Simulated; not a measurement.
**Te2Mo: stiffness from strained cells**

Aim: the elastic tensor from the stress of slightly strained cells, and the moduli that follow. Runs: reference run (LAPW). Companion runs by PAW are cited.

Method: DFT LDA, all-electron LAPW, scalar-relativistic unless said.

**Experimental background.**

Refinement of the X-ray pair distribution function of a ground, Te-flux-grown powder at 300 K gives a = 3.5186 Å and c = 13.9631 Å [11]. The smallest, indirect gap was measured in three ways on crystals grown by chemical vapour transport: 0.83 ± 0.05 eV from the threshold voltages of ionic-liquid-gated flakes at 270 K, 0.88 ± 0.05 eV from the extrapolated optical absorption edge at room temperature, and 0.96 ± 0.02 eV from tunnelling band onsets at 77 K [3]. The errors stand for band tails, the unknown energy of the phonon involved and sample-to-sample scatter, respectively [3]. Cooling widens the gap, which may explain part of the higher tunnelling value. Ellipsometry on exfoliated multilayers places the A exciton at 1.062 eV [10]; this is a bound state, so it lies below the direct quasiparticle gap. At 1550 nm the refractive index is about 4.84 in-plane and 3.3 out-of-plane [10], the latter being harder to determine by this technique. Photoemission from bulk-like flakes at 30–40 K gives a valence-band splitting at K of 252 meV, larger than in the monolayer and bilayer [8]. The splitting contains both spin-orbit and interlayer coupling, so a scalar-relativistic calculation is no match for it. The hole mass fitted at K along Γ–K is 1.56 m₀, about 2.5 times the value calculated in the same paper [8]; it depends on the fit range and should be used with caution.

Room-temperature Raman spectra of commercial crystals show E₂g² at 26.9, E₁g at 119.6 (edge plane only), A₁g at 173.3 and E₂g¹ at 234.0 cm⁻¹ with 632.8 nm excitation [1]. With 488 nm excitation, A₁g is at 174.47 cm⁻¹ and the high-frequency in-plane mode, there labelled E₂g², at 235.80 cm⁻¹ [2]; the two sets thus differ by 1–2 cm⁻¹. Bands at 143.3, 183.4, 201.7 and 207.4 cm⁻¹ are assigned to second-order processes at M [1] and are not zone-centre frequencies. The silent bulk modes B₂g (40.3 cm⁻¹), E₂u (117.2 cm⁻¹) and B₁u (168.9 cm⁻¹) are derived from a force-constant fit to N-layer Raman data [4]. The infrared-active E₁u mode appears at 235 cm⁻¹ in absorption spectra taken under pressure [5]. Resistivity indicates metallization at 15 GPa [6]. Muon spin rotation finds a local field that saturates at 200 mT at low temperature, read as long-range magnetic order below about 40 K [11]. A later study concludes that the host has no intrinsic magnetic order and that the signal comes from a magnetic muonium state [7]; on that reading the field does not describe the undisturbed crystal. In a few-layer film on sapphire with Te:Mo = 1.91, the Mo 3d₅/₂ and 3d₃/₂ binding energies are 227.8 and 230.9 eV, and those of Te 3d₅/₂ and 3d₃/₂ are 572.4 and 582.8 eV [9]. The separation of the two 3d₅/₂ levels, 344.7 eV [9], does not depend on the energy reference and is the safer quantity to compare.

Sources

[1] "Polarization analysis of first- and second-order Raman scattering from MoTe$_2$ single crystal" (2016, arXiv:1612.06218)
[2] "MBE growth of 2H-MoTe2 and 1T'-MoTe2 on 3D substrates" (2017, arXiv:1705.00651)
[3] "Surface transport and band gap structure of exfoliated 2H-MoTe$_2$ crystals" (2014, arXiv:1407.1219)
[4] "Unified description of the optical phonon modes in $N$-layer MoTe$_2$" (2015, arXiv:1509.02823)
[5] "Broadband infrared study of pressure-tunable Fano resonance and metallization transition in 2H-MoTe2" (2022, doi:10.1038/s41598-022-22089-0)
[6] "Superconductivity in Weyl Semimetal Candidate MoTe2" (2015, arXiv:1508.03502)
[7] "Hydrogen-impurity induced unconventional magnetism in semiconducting molybdenum ditelluride" (2022, arXiv:2206.03051)
[8] "Direct Measurement of the Electronic Structure and band gap nature of atomic-layer-thick 2H-MoTe2" (2020, arXiv:2001.05894)
[9] "Structural and Electrical Properties of MoTe$_2$ and MoSe$_2$ Grown by Molecular Beam Epitaxy" (2016, arXiv:1603.02656)
[10] "Optical Constants of Several Multilayer Transition Metal Dichalcogenides Measured by Spectroscopic Ellipsometry in the 300–1700 nm Range: High Index, Anisotropy, and Hyperbolicity" (2022, doi:10.1021/acsphotonics.2c00433)
[11] "Magnetism in Semiconducting Molybdenum Dichalcogenides" (2017, arXiv:1711.05392)

This is context; the session makes no direct comparison.

## Step 1: The starting structure

Symmetry: P6_3/mmc, No. 194, hexagonal system. Conventional cell: a = 3.473 Å, b = 3.473 Å, c = 13.765 Å, α = 90.00°, β = 90.00°, γ = 120.00°. Te (site symmetry 3m) is surrounded by 3 Mo at 2.69 Å. Around Mo (site symmetry -6m2) lie 6 Te at 2.69 Å.

Coordinates:

```cif
data_structure
_symmetry_space_group_name_H-M 'P 1'
_symmetry_Int_Tables_number 1
_cell_length_a 3.4731
_cell_length_b 3.4731
_cell_length_c 13.7646
_cell_angle_alpha 90.000
_cell_angle_beta 90.000
_cell_angle_gamma 120.000
_cell_volume 143.79
loop_
_atom_site_label
_atom_site_type_symbol
_atom_site_fract_x
_atom_site_fract_y
_atom_site_fract_z
_atom_site_occupancy
Te1 Te 0.33333 0.66667 0.61952 1
Te2 Te 0.66667 0.33333 0.11952 1
Te3 Te 0.33333 0.66667 0.88048 1
Te4 Te 0.66667 0.33333 0.38048 1
Mo1 Mo 0.33333 0.66667 0.25000 1
Mo2 Mo 0.66667 0.33333 0.75000 1
```

Cartesian axes are those of the input's lattice vectors. The structure goes back to a database entry.

## Step 2: Reference run, LAPW

input.yaml

```yaml
crystal:
  lattice:
    - [3.47313890945, 0.0, 0.0]
    - [-1.73656945472, 3.00782652645, 0.0]
    - [0.0, 0.0, 13.76463009401]
  atoms:
    - { symbol: Te, position: [0.333333333333, 0.666666666667, 0.619520254883] }
    - { symbol: Te, position: [0.666666666667, 0.333333333333, 0.119520254883] }
    - { symbol: Te, position: [0.333333333333, 0.666666666667, 0.880479745117] }
    - { symbol: Te, position: [0.666666666667, 0.333333333333, 0.380479745117] }
    - { symbol: Mo, position: [0.333333333333, 0.666666666667, 0.25] }
    - { symbol: Mo, position: [0.666666666667, 0.333333333333, 0.75] }
kpoints:
  mp_grid: { grid: [6, 6, 2] }
scf:
  occupations: { method: fixed }
hamiltonian:
  xc: lda
  pseudopotentials: { kind: all_electron, lapw: { basis_error: 0.001 } }
elastic:
  mode: relaxed_ion
  stencil: two_point
  amplitude: 0.005
```

The run is started by

```bash
$ dft run input.yaml --threads 2 --pin off --max-ram 6144MiB --backend cpu --events-out ev --progress --plain --runs-dir out
```

Standard output:

```text
LAPW: plane waves up to 8.656 Å⁻¹, error target 1.0e-3 eV per atom; small_component_spin mean_spin; Mo in spheres of 1.281 Å, 30 of its electrons in bands, Dirac shells []; Te in spheres of 1.330 Å, 24 of its electrons in bands, Dirac shells [] (how accurate: hamiltonian.pseudopotentials.lapw.basis_error, Limitations)
Engine: dft
Pseudopotentials: kind: all_electron
Pseudopotential: Te, LAPW, valence charge 24, lapw/all_electron/scalar/gaussian/Te, Koelling and Harmon's equation, gaussian nucleus
Pseudopotential: Mo, LAPW, valence charge 30, lapw/all_electron/scalar/gaussian/Mo, Koelling and Harmon's equation, gaussian nucleus
Functional definition: SPW92
  exchange = slater_x
  correlation = pw_c
davidson cushion auto → on  (no smearing: the cushion is to keep the highest requested band from converging to the state above it; pin scf.eigensolver.cushion to override)
Crystal: 6 atoms, lattice volume = 143.794 Å³
Basis set: ecut = 285.44952987809125 eV, 1585 PW (Γ), exchange–correlation at level 2
Bands: 94, of which v1, the nominal top of the filled ones, is band 78 counted from 1 (77 counted from 0)
Symmetry: 24 space group operations
Space group: P63/mmc (ITA 194), of the structure as read, at distance tolerance 5.2e-5 Å
k-points: 14 of 72
Non-local potential: Te, projectors of the file, none
Non-local potential: Mo, projectors of the file, none
Initial density: superposition of atomic densities (chi_scale 0.1, normalization cell, long waves kept (reshape's long-wave potential 0.03 eV rms))
Initial wavefunctions: plane waves of lowest kinetic energy (no species holds an atomic orbital)
Functional: x = slater, c = lda
iter 1 solved again at ethr=1.33e-3 eV; its pass at ethr=1.00e-1 eV (dr2=2.08e0 eV) is discarded
SCF iter   1: F=—  HF=-959059.789289 eV  |F-HF|=—  |Δ(HF+E_count)|=         —  Δρ=3.47e-2  dr2=2.09e0  ethr=1.33e-3  ⟨swp⟩=2.0  Hψ=8452  notcnv=0
preconditioner: auto → Resta (q_TF=auto, 2.766 Å⁻¹)  ε∞=4.7  [insulator: Δε(μ)=0.748 eV  Ē_g=9.630 eV  n_scr=54 (ndim 8)  ℏωp=18.6 eV  f_vac=0.046  ε∞_Penn≈4.7]
SCF iter   2: F=—  HF=-959059.160389 eV  |F-HF|=—  |Δ(HF+E_count)|=   6.29e-1  Δρ=2.34e-2  dr2=4.37e0  ethr=1.33e-3  ⟨swp⟩=2.8  Hψ=3982  notcnv=0
SCF iter   3: F=—  HF=-959058.648977 eV  |F-HF|=—  |Δ(HF+E_count)|=   5.11e-1  Δρ=1.37e-2  dr2=4.20e-1  ethr=1.33e-3  ⟨swp⟩=2.9  Hψ=3877  notcnv=0
iter 4 solved again at ethr=2.05e-5 eV; its pass at ethr=2.69e-4 eV (dr2=3.19e-2 eV) is discarded
SCF iter   4: F=—  HF=-959058.498736 eV  |F-HF|=—  |Δ(HF+E_count)|=   1.50e-1  Δρ=3.98e-3  dr2=3.20e-2  ethr=2.05e-5  ⟨swp⟩=2.0  Hψ=6928  notcnv=0
SCF iter   5: F=—  HF=-959058.493462 eV  |F-HF|=—  |Δ(HF+E_count)|=         —  Δρ=1.62e-3  dr2=8.76e-3  ethr=2.05e-5  ⟨swp⟩=2.9  Hψ=3990  notcnv=0
the basis was enlarged: its passes take 485.2 KiB over the memory plan, 2 of 2 planned eigensolver slots
SCF iter   6: F=—  HF=-959058.492529 eV  |F-HF|=—  |Δ(HF+E_count)|=   9.33e-4  Δρ=3.16e-4  dr2=4.04e-4  ethr=5.62e-6  ⟨swp⟩=2.0  Hψ=3934  notcnv=0
SCF iter   7: F=—  HF=-959058.492502 eV  |F-HF|=—  |Δ(HF+E_count)|=   2.67e-5  Δρ=1.54e-4  dr2=1.29e-4  ethr=2.59e-7  ⟨swp⟩=2.3  Hψ=3940  notcnv=0
SCF iter   8: F=—  HF=-959058.492475 eV  |F-HF|=—  |Δ(HF+E_count)|=   2.68e-5  Δρ=5.17e-5  dr2=5.11e-6  ethr=8.28e-8  ⟨swp⟩=2.8  Hψ=3966  notcnv=0
SCF iter   9: F=—  HF=-959058.492476 eV  |F-HF|=—  |Δ(HF+E_count)|=   2.29e-7  Δρ=2.00e-5  dr2=1.25e-6  ethr=3.27e-9  ⟨swp⟩=3.0  Hψ=4018  notcnv=0
SCF iter  10: F=—  HF=-959058.492475 eV  |F-HF|=—  |Δ(HF+E_count)|=   1.21e-7  Δρ=8.17e-6  dr2=2.16e-7  ethr=8.03e-10  ⟨swp⟩=2.9  Hψ=3959  notcnv=0
SCF iter  11: F=—  HF=-959058.492475 eV  |F-HF|=—  |Δ(HF+E_count)|=   4.42e-9  Δρ=7.12e-6  dr2=2.35e-7  ethr=1.38e-10  ⟨swp⟩=3.0  Hψ=4073  notcnv=0
SCF iter  12: F=—  HF=-959058.492475 eV  |F-HF|=—  |Δ(HF+E_count)|=   2.88e-8  Δρ=4.48e-6  dr2=9.83e-8  ethr=1.38e-10  ⟨swp⟩=2.0  Hψ=3934  notcnv=0
SCF iter  13: F=—  HF=-959058.492475 eV  |F-HF|=—  |Δ(HF+E_count)|=   2.18e-8  Δρ=5.91e-7  dr2=1.37e-9  ethr=6.30e-11  ⟨swp⟩=2.1  Hψ=3935  notcnv=0
SCF iter  14: F=—  HF=-959058.492475 eV  |F-HF|=—  |Δ(HF+E_count)|=    0.00e0  Δρ=9.26e-8  dr2=1.92e-11  ethr=2.24e-11 (applied; sched 1.00e-12)  ⟨swp⟩=2.0  Hψ=3934  notcnv=0
SCF iter  15: F=—  HF=-959058.492475 eV  |F-HF|=—  |Δ(HF+E_count)|=  6.98e-10  Δρ=2.68e-8  dr2=2.48e-12  ethr=2.24e-11 (applied; sched 1.00e-12)  ⟨swp⟩=2.0  Hψ=3934  notcnv=0
SCF iter  16: F=—  HF=-959058.492475 eV  |F-HF|=—  |Δ(HF+E_count)|=  1.16e-10  Δρ=7.29e-9  dr2=1.46e-13  ethr=2.24e-11 (applied; sched 1.00e-12)  ⟨swp⟩=2.0  Hψ=3934  notcnv=0
SCF iter  17: F=-959058.492475 eV  HF=-959058.492475 eV  |F-HF|=6.98e-10  |Δ(HF+E_count)|=   1.28e-9  Δρ=2.60e-9  dr2=2.55e-14  ethr=2.24e-11 (applied; sched 1.00e-12)  ⟨swp⟩=2.0  Hψ=3934  notcnv=0
SCF 1 converged in 17 iterations: F = -959058.492475 eV  dr2 = 2.55e-14
relax step   1: F+E_penalty+E_count = -959058.49247543 eV  Δ(F+E_penalty+E_count) = +0.000e0 eV  max|allowed force component| = 5.971e-3 eV/Å  Δτ_max = 0.0000 Å  (17 SCF iters, accepted)
[... from here on, the SCF cycles and remarks between the steps are left out ...]
relax step   2: F+E_penalty+E_count = -959058.49243678 eV  Δ(F+E_penalty+E_count) = +3.865e-5 eV  max|allowed force component| = 1.799e-2 eV/Å  Δτ_max = 0.0016 Å  (11 SCF iters, rejected (line search))
relax step   3: F+E_penalty+E_count = -959058.49248022 eV  Δ(F+E_penalty+E_count) = -4.783e-6 eV  max|allowed force component| = 8.784e-6 eV/Å  Δτ_max = 0.0004 Å  (11 SCF iters, accepted)
relax step   3: F+E_penalty+E_count = -959058.49218275 eV  Δ(F+E_penalty+E_count) = -2.226e-4 eV  max|allowed force component| = 1.173e-3 eV/Å  Δτ_max = 0.0106 Å  (13 SCF iters, accepted)
relax step   4: F+E_penalty+E_count = -959058.49218226 eV  Δ(F+E_penalty+E_count) = +4.873e-7 eV  max|allowed force component| = 1.745e-3 eV/Å  Δτ_max = 0.0027 Å  (11 SCF iters, rejected (line search))
relax step   5: F+E_penalty+E_count = -959058.49218539 eV  Δ(F+E_penalty+E_count) = -2.643e-6 eV  max|allowed force component| = 1.006e-4 eV/Å  Δτ_max = 0.0011 Å  (11 SCF iters, accepted)
relax step   6: F+E_penalty+E_count = -959058.49218546 eV  Δ(F+E_penalty+E_count) = -6.985e-8 eV  max|allowed force component| = 4.190e-5 eV/Å  Δτ_max = 0.0002 Å  (9 SCF iters, accepted)
iter 1 solved again at ethr=1.00e-12 eV; its pass at ethr=1.00e-1 eV (dr2=2.42e-14 eV) is discarded
SCF iter   1: F=—  HF=-959058.492185 eV  |F-HF|=—  |Δ(HF+E_count)|=         —  Δρ=3.32e-9  dr2=2.42e-14  ethr=1.65e-11 (applied; sched 1.00e-12)  ⟨swp⟩=2.0  Hψ=10244  notcnv=0
SCF iter   2: F=-959058.492185 eV  HF=-959058.492185 eV  |F-HF|=5.82e-10  |Δ(HF+E_count)|=   1.75e-9  Δρ=2.28e-9  dr2=1.13e-14  ethr=2.24e-11 (applied; sched 1.00e-12)  ⟨swp⟩=2.0  Hψ=7306  notcnv=0
SCF 36 converged in 2 iterations: F = -959058.492185 eV  dr2 = 1.13e-14
SCF converged after 10 iterations
Free energy (F): -959058.492480 eV
Harris-Foulkes:  -959058.492480 eV  (|F-HF|=2.33e-10)
Internal energy: -959058.492480 eV  (E = F + TS)
E sigma→0 (E₀):  -959058.492480 eV
Fermi energy:    15.303776 eV
--- Per-component energies (eV) ---
  E_band       = -12638.085650
  E_kinetic    = 1008228.025912
  E_xc         = -25065.597968
  E_electrostatic = -1942220.920424  (all electrons and nuclei)
  E_smearing   = -0.000000  (= −TS)
  E_closure    = 0.000000  (closes the sum)
  E_atoms      = -959017.191884  (free atoms, spherical and without spin; not in F)
  Σ components = -959058.492480   (vs F -959058.492480, Δ=0.00e0)
  Basis errors (estimates in eV, not in F): energy 4.0e-4 per atom: plane waves 3.5e-4 (2.0e-4 summed), levels above the bands 0.0e0, relativity 8.6e-9, radial functions 4.3e-5, core shells 1.0e-6; eigenvalues (radial functions only) 6.0e-7; not estimated: angular momenta, meshes, grids; target (lapw.basis_error) 1.0e-3; muffin-tin radii Mo 1.281 Å, Te 1.330 Å
--- Forces (eV/Å), atoms counted from 1 ---
  atom   1  Te     0.00000000     0.00000000     0.00000877
  atom   2  Te    -0.00000000    -0.00000000     0.00000877
  atom   3  Te     0.00000000     0.00000000    -0.00000877
  atom   4  Te    -0.00000000    -0.00000000    -0.00000877
  atom   5  Mo     0.00000000     0.00000000     0.00000000
  atom   6  Mo    -0.00000000    -0.00000000    -0.00000000
  max |Σ_I F_I| component: 1.39e-17 eV/Å
--- Stress (GPa, compression-positive) ---
        0.025328      -0.000000      -0.000000
       -0.000000       0.025328       0.000000
       -0.000000       0.000000      -0.009507
  P = ⅓ Tr σ = 0.0137 GPa (0.137 kbar)
--- Band table (eV; the first three rows and the last of 14) ---
  k-point 0: bands = ["-359.7556", "-359.7556", "-359.7149", "-359.7149", "-359.7149", "-359.7149", "-202.3012", "-202.3012", "-202.2955", "-202.2955", "-202.2955", "-202.2955", "-202.2651", "-202.2651", "-202.2651", "-202.2651", "-143.4034", "-143.4034", "-143.4034", "-143.4034", "-93.6448", "-93.6448", "-93.6448", "-93.6448", "-93.6448", "-93.6448", "-93.6448", "-93.6448", "-93.5869", "-93.5869", "-93.5869", "-93.5869", "-45.3394", "-45.3394", "-21.2932", "-21.2932", "-21.2926", "-21.2926", "-21.2780", "-21.2780", "-21.2775", "-21.2775", "-21.2334", "-21.2334", "-21.2312", "-21.2312", "-21.2226", "-21.2226", "-21.2206", "-21.2206", "-21.2177", "-21.2158", "-21.2079", "-21.2060", "-19.5896", "-19.5896", "-19.3942", "-19.3942", "-19.3942", "-19.3942", "1.9743", "2.3558", "2.8334", "3.4281", "9.1732", "10.6235", "11.9712", "13.4348", "13.4348", "13.4524", "13.4524", "14.1126", "14.2452", "14.2452", "14.2856", "14.2856", "15.0441", "15.3038", "18.3051", "18.3051", "18.4608", "18.4608", "18.5354", "18.5354", "18.8348", "18.8348", "21.1700", "21.6169", "22.6042", "23.0729", "23.8436", "24.3516", "24.3516", "24.9147"]
[... 3 lines left out ...]
--- Elastic constants: 3 strain directions × 2 members + reference (group order 24) ---
  dense FFT box of the reference and of every strained cell: 20×20×80
  strains applied: 11, 33, 23; error gains: componentwise 1.00 (the most a stress slope's error grows in a printed constant), spectral 1.41 (1 for all six strains in a standard setting)
  reference relaxed by the batch: 3 steps; max|allowed force component| 5.97e-3 eV/Å at the deck's positions, 8.78e-6 at the last accepted step, 8.77e-6 by the solve of record
  largest displacement 4.0e-4 Å; the constants are those of the deck's cell at these positions:
  atoms:
    - { symbol: Te, position: [0.33333333333333337, 0.6666666666666666, 0.6194911584516531] }
    - { symbol: Te, position: [0.6666666666666666, 0.33333333333333337, 0.11949115845165315] }
    - { symbol: Te, position: [0.33333333333333337, 0.6666666666666666, 0.8805088415483467] }
    - { symbol: Te, position: [0.6666666666666666, 0.33333333333333337, 0.38050884154834674] }
    - { symbol: Mo, position: [0.33333333333333337, 0.6666666666666666, 0.24999999999999997] }
    - { symbol: Mo, position: [0.6666666666666666, 0.33333333333333337, 0.7499999999999999] }
  C = ∂σ_k/∂η_j (tension-positive GPa; Voigt order 11 22 33 23 13 12):
       141.297     34.264     14.769     -0.000     -0.000      0.000
        34.264    141.297     14.769     -0.000     -0.000     -0.000
        14.719     14.719     51.861     -0.000     -0.000     -0.000
         0.000     -0.000      0.000     26.255     -0.000     -0.000
        -0.000      0.000      0.000      0.000     26.255     -0.000
        -0.000      0.000      0.000     -0.000     -0.000     53.516
  reference stress σ⁰ (GPa):     -0.025     -0.025      0.010     -0.000      0.000      0.000
  no Pulay correction (none for the plane-wave cutoff is built on LAPW): the batch's stresses and constants are at fixed plane waves
  C* (energy form; C + prestress term) asymmetry max|C*_kj − C*_jk| = 1.539e-2 GPa — a small one proves nothing (zero by symmetry where the batch's group is 432, −43m or m−3m); a large one is finite-difference/SCF noise where every solve meets its electron count
  moduli (Voigt/Reuss/Hill, GPa): K = 51.33/39.35/45.34   G = 39.25/33.54/36.40   E = 86.14   ν = 0.183
  mechanically stable: yes (min eigenvalue of sym C = 26.26 GPa)
  where every solve meets its electron count the energy-path curvature estimates C_jj along a normal strain and C_jj − ¼(σ⁰_aa + σ⁰_bb) along a shear (ab), closely only under elastic.basis: deformed
  strain η (Voigt 11):  stress-route row diagonal C_11 = 141.30 GPa, energy-path curvature d²(F+E_count)/dδ²/Ω₀ = 141.27 GPa
         δ    σ_11 (GPa)             F (eV)   n_scf  n_hpsi   n_pw
    -5.000e-3      -0.7478     -959058.4907575       2   17862   1585   relax 6 steps, max|allowed force component| 2.26e-5 eV/Å
     5.000e-3       0.6651     -959058.4910331       2   17860   1585   relax 3 steps, max|allowed force component| 1.96e-5 eV/Å
  strain η (Voigt 33):  stress-route row diagonal C_33 = 51.86 GPa, energy-path curvature d²(F+E_count)/dδ²/Ω₀ = 51.83 GPa
         δ    σ_33 (GPa)             F (eV)   n_scf  n_hpsi   n_pw
    -5.000e-3      -0.2642     -959058.4919197       2    9620   1585   relax 3 steps, max|allowed force component| 2.01e-5 eV/Å
     5.000e-3       0.2544     -959058.4918779       2    9618   1585   relax 3 steps, max|allowed force component| 3.00e-5 eV/Å
  strain η (Voigt 23):  stress-route row diagonal C_44 = 26.26 GPa, energy-path curvature d²(F+E_count)/dδ²/Ω₀ = 26.27 GPa
         δ    σ_23 (GPa)             F (eV)   n_scf  n_hpsi   n_pw
    -5.000e-3      -0.1313     -959058.4921855       2   17866   1585   relax 5 steps, max|allowed force component| 5.07e-6 eV/Å
     5.000e-3       0.1313     -959058.4921855       2   17864   1585   relax 6 steps, max|allowed force component| 4.19e-5 eV/Å
```

Wall time 22 min (2 threads of Arm Neoverse V2, shared host); peak memory 0.94 GiB.

C in GPa (Voigt order xx, yy, zz, yz, xz, xy):

```
141.3  34.3  14.7   0.0   0.0   0.0
 34.3 141.3  14.7   0.0   0.0   0.0
 14.7  14.7  51.9   0.0   0.0   0.0
  0.0   0.0   0.0  26.3   0.0   0.0
  0.0   0.0   0.0   0.0  26.3   0.0
  0.0   0.0   0.0   0.0   0.0  53.5
```

## Step 3: All runs together

PAW rows come from companion runs at the same settings.

```
               run    C11   C12   C13   C33   C44     K     G      E  Poisson ratio
ions relaxed, LAPW  141.3  34.3  14.7  51.9  26.3  45.3  36.4   86.1          0.183
 ions relaxed, PAW  141.1  34.3  14.7  51.5  26.1  45.2  36.3   85.8          0.184
     at 2 GPa, PAW  157.1  40.6  26.5  89.4  38.5  62.9  46.5  111.9          0.204
```

Constants and moduli in GPa; K, G and E are Hill averages.

## Step 4: What came out

```
                           quantity           value
                         C11 (LAPW)         141 GPa
                         C12 (LAPW)          34 GPa
                         C13 (LAPW)          15 GPa
                         C33 (LAPW)          52 GPa
                         C44 (LAPW)          26 GPa
    bulk, shear and Young's modulus  45, 36, 86 GPa
Debye temperature from sound speeds           234 K
         universal anisotropy index            1.16
```

What this shows: All eigenvalues are positive, so the crystal is mechanically stable; by LAPW K = 45 and G = 36 GPa, K/G = 1.25, on the brittle side of Pugh's rough line at 1.75, which was drawn for metals. Young's modulus runs from 49 to 131 GPa with direction. PAW's constants lie within 0.4 GPa of LAPW's. Cautions: no dispersion correction, so the spacing and stiffness between layers or molecules are uncertain.
